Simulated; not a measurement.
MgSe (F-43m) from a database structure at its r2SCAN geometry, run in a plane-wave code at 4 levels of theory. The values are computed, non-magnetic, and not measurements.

The LDA input:
```yaml
crystal:
  lattice:
    - [0.0, 2.9735406511, 2.9735406511]
    - [2.9735406511, 0.0, 2.9735406511]
    - [2.9735406511, 2.9735406511, 0.0]
  atoms:
    - { symbol: Mg, position: [0.0, 0.0, 0.0] }
    - { symbol: Se, position: [0.25, 0.25, 0.25] }
kpoints:
  mp_grid: { grid: [8, 8, 8] }
  band_path:
    path:
      - [0.0, 0.0, 0.0]
      - [-0.5, -0.5, 0.0]
      - [-0.375, -0.375, 0.25]
      - [-0.375, 0.0, 0.375]
      - [0.0, 0.0, 0.5]
      - [-0.5, -0.25, 0.25]
    npoints: 1
hamiltonian:
  xc: lda
scf:
  occupations: { method: fixed }
  n_extra_bands: 4
output:
  forces: true
  stress: true
  eigenvalues: true
  write_density: true
  write_potential: true
  elf: true
  volumetric_format: npy
```

Main results, then, where recorded, the levels near the gap in eV from the Fermi energy (columns number the bands from 0), one row a point of the path (Γ, X, U, K, L, W):
```
Crystal: 2 atoms, lattice volume = 52.584 Å³
Symmetry: 24 space group operations
Space group: F-43m (ITA 216)
```
```
Basis set: ecut = 420 eV, 965 PW (Γ)
k-points: 29 of 512 (time reversal used)
SCF 1 converged in 6 iterations: F = -7287.325658 eV  dr2 = 5.45e-9
Free energy (F): -7287.325658 eV
Fermi energy:    3.911431 eV
--- Stress (GPa, compression-positive) ---
       -1.800527       0.000000       0.000000
        0.000000      -1.800527       0.000000
        0.000000       0.000000      -1.800527
  P = ⅓ Tr σ = -1.8005 GPa (-18.005 kbar)
```
```tsv
band_9	band_10	band_11	band_12	band_13	band_14	band_15
-11.677	0.000	0.000	0.000	2.381	7.001	7.001
-10.939	-2.980	-1.119	-1.119	3.273	4.738	10.464
-10.950	-2.676	-1.962	-0.889	4.149	6.237	8.909
-10.950	-2.676	-1.962	-0.889	4.149	6.237	8.909
-11.120	-3.253	-0.369	-0.369	4.020	6.823	6.823
-10.933	-2.516	-1.905	-1.420	5.066	6.988	7.364
```

With LDA the gap is 2.38 eV and direct, at Γ.

Q: In the first input these blocks are replaced (the band path and keys that only write files left aside):
```yaml
hamiltonian:
  xc: pbe
scf:
  occupations: { method: fixed }
  n_extra_bands: 8
magnetization:
  noncollinear: true
  spin_orbit: true
```
What comes out?

A:
```
Basis set: ecut = 420 eV, 965 PW (Γ)
k-points: 29 of 512 (time reversal used)
SCF 1 converged in 7 iterations: F = -7395.591562 eV  dr2 = 9.10e-9
Free energy (F): -7395.591562 eV
Fermi energy:    4.288845 eV
--- Stress (GPa, compression-positive) ---
        1.147248       0.000000       0.000000
        0.000000       1.147248       0.000000
        0.000000       0.000000       1.147248
  P = ⅓ Tr σ = 1.1472 GPa (11.472 kbar)
```
```tsv
band_18	band_19	band_20	band_21	band_22	band_23	band_24	band_25	band_26	band_27	band_28	band_29	band_30	band_31
-11.727	-11.727	-0.386	-0.386	0.000	0.000	0.000	0.000	2.521	2.521	6.998	6.998	7.010	7.010
-10.985	-10.985	-3.063	-3.063	-1.323	-1.323	-1.129	-1.129	3.319	3.319	4.777	4.777	10.552	10.552
-10.998	-10.997	-2.815	-2.714	-2.114	-1.989	-0.995	-0.989	4.185	4.194	6.234	6.287	8.952	8.952
-10.998	-10.997	-2.815	-2.714	-2.114	-1.989	-0.995	-0.989	4.185	4.194	6.234	6.287	8.952	8.952
-11.168	-11.168	-3.327	-3.327	-0.609	-0.609	-0.371	-0.371	4.109	4.109	6.820	6.820	6.821	6.821
-10.980	-10.979	-2.683	-2.524	-2.109	-1.909	-1.503	-1.491	5.080	5.080	6.957	7.070	7.418	7.427
```
PBE+SOC gives a direct gap of 2.52 eV at Γ. At this geometry PBE+SOC finds +1.15 GPa, compression counted positive: its own equilibrium volume is larger.

Q: Another run on the same cell gave
```
Basis set: ecut = 500 eV, 1363 PW (Γ)
k-points: 29 of 512 (time reversal used)
SCF 1 converged in 6 iterations: F = -7407.468148 eV  dr2 = 7.82e-9
Free energy (F): -7407.468148 eV
Fermi energy:    3.854541 eV
--- Stress (GPa, compression-positive) ---
       -0.002345       0.000000       0.000000
        0.000000      -0.002345       0.000000
        0.000000       0.000000      -0.002345
  P = ⅓ Tr σ = -0.0023 GPa (-0.023 kbar)
```
```tsv
band_9	band_10	band_11	band_12	band_13	band_14	band_15
-11.999	0.000	0.000	0.000	3.334	7.789	7.789
-11.227	-2.917	-1.114	-1.114	3.890	5.523	11.651
-11.239	-2.600	-1.937	-0.883	4.809	7.018	9.860
-11.239	-2.600	-1.937	-0.883	4.809	7.018	9.860
-11.417	-3.200	-0.366	-0.366	4.924	7.535	7.535
-11.221	-2.428	-1.894	-1.389	5.657	7.907	8.259
```
Which level of theory and mesh gave it?

A: It is r2SCAN, on 8×8×8; the blocks that differ from the first input, but for the band path:
```yaml
hamiltonian:
  xc: r2scan
```
The r2SCAN gap is direct at Γ: 3.33 eV. The mean stress is close to zero (0.00 GPa).

Q: In the first input these blocks are replaced (the band path and keys that only write files left aside):
```yaml
crystal:
  host: atoms
kpoints:
  mp_grid: { grid: [6, 6, 6] }
hamiltonian:
  xc:
    exchange: pbe
    correlation: pbe
    exx: { coeff: inverse_dielectric }
```
What comes out?

A:
```
ε∞ on k-mesh 4×4×4 of a primitive cell: xx 4.6639, yy 4.6639, zz 4.6639; 3/Tr ε∞, of that cell with its empty space = 0.21441257173952044
Basis set: ecut = 420 eV, 965 PW (Γ)
k-points: 16 of 216 (time reversal used)
SCF 1 stopped early in 2 iterations: F = -7395.386301 eV  dr2 = 1.68e-5
SCF 2 stopped early in 6 iterations: F = -7397.177499 eV  dr2 = 6.87e-7
hybrid outer 1: dexx = +3.495e-3 eV, tail = 3.48e-5 eV
SCF 3 converged in 4 iterations: F = -7397.177562 eV  dr2 = 2.88e-9
hybrid outer 2: dexx = +1.848e-7 eV, tail = 1.80e-8 eV, Δε = 1.70e-3 eV
Free energy (F): -7397.177562 eV
Fermi energy:    3.296758 eV
--- Stress (GPa, compression-positive) ---
        0.265715       0.000000       0.000000
        0.000000       0.265715       0.000000
        0.000000       0.000000       0.265715
  P = ⅓ Tr σ = 0.2657 GPa (2.657 kbar)
```
```tsv
band_9	band_10	band_11	band_12	band_13	band_14	band_15
-12.578	0.000	0.000	0.000	4.033	8.703	8.703
-11.744	-3.192	-1.209	-1.209	4.760	6.349	12.505
-11.758	-2.857	-2.097	-0.961	5.689	7.918	10.776
-11.758	-2.857	-2.097	-0.961	5.689	7.918	10.776
-11.950	-3.489	-0.402	-0.402	5.692	8.475	8.475
-11.737	-2.680	-2.045	-1.505	6.602	8.814	9.155
```
With DDH-PBE0 the gap is 4.03 eV and direct, at Γ. The mean stress, +0.3 GPa, is small, and the program warns that its thresholds are loose for a hybrid's stress.

Small level splittings and stresses of the hybrids carry the error of their coarser meshes.

Totals of different functionals, or with and without spin-orbit coupling, can't be compared.

Only the levels marked +SOC include spin-orbit coupling.

The meshes of the hybrids are coarse, so their gaps aren't converged to the digits shown.

Cost: 8 timed runs behind this (inputs of 2 atoms) took 2.8 s to 1.7 min of wall time each (median 8.1 s), on 2 threads of Arm Neoverse N1. Among them: LDA single point, 2.8 s; PBE band structure, 4 s; PBE relaxation, 4.3 s; r2SCAN single point, 7 s; r2SCAN relaxation, 9.3 s. Launch command: `dft run input.yaml --threads 2 --pin off --max-ram 2211MiB --backend cpu --events-out ev --progress --plain --runs-dir out`. Each time covers all that its run computed. The machines were shared with other jobs. The program was a development build.
